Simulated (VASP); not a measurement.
Runs of VASP 6.6.1 on LiTaO3. Symmetry: R3c, No. 161, trigonal system. The conventional cell has a = 5.154 Å, b = 5.154 Å, c = 13.783 Å, α = 90.00°, β = 90.00°, γ = 120.00°. Around Li (site symmetry 3) lie 6 O at 2.04 to 2.31 Å. Around Ta (site symmetry 3) lie 6 O at 1.91 to 2.07 Å. O (site symmetry 1) has 2 Ta at 1.91 to 2.07 Å and 1 Li at 2.04 Å as nearest neighbours. 

```csv
potentials or basis,k mesh,cutoff (eV),gap on the mesh (eV),pressure (GPa),largest force (eV/Å)
"VASP PAW PBE potentials, release 64 (Li, Ta, O)",5 × 5 × 5,500,3.76,(b),0.31
"VASP PAW PBE potentials, release 64 (Li_sv, Ta_pv, O)",5 × 5 × 5,700,3.81,(a),0.27
"VASP PAW PBE potentials, release 64 (Li_sv, Ta_pv, O)",5 × 5 × 5,600,3.81,0.1,0.27
"VASP PAW PBE potentials, release 64 (Li_sv, Ta_pv, O)",8 × 8 × 8,520,3.80,-,0.27
```

Alike in all rows: task electric field gradients; level PBEsol; no spin polarisation; cell as given; smearing fermi-dirac 0.02 eV.

Problem. Estimate the missing entries.

Solution. (a) 0.0; (b) 0.3.

Caveats: the PAW data sets were made with another functional, which shifts forces and pressure a little; spin-orbit coupling is left out, which moves the levels of the heavy elements; an odd mesh through Γ misses points on the zone boundary, where band edges often lie (some runs); the cutoff is under 1.25 times the usual one of these potentials, so pressure, stress and relaxed cells hold a basis-set (Pulay) error (some runs).

A k mesh can miss the band edges, and the runs leave out spin-orbit coupling on Ta.

The runs don't all hold the same shells in valence.

Timing: 4 timed runs behind this (inputs of 10 atoms) took 42 s to 3.3 min of wall time each, on one MPI rank of Intel Xeon 6975P-C (Granite Rapids). Launch command: `mpirun -np 1 vasp_std > vasp.out`. The hosts were shared with other jobs, which can slow a run.
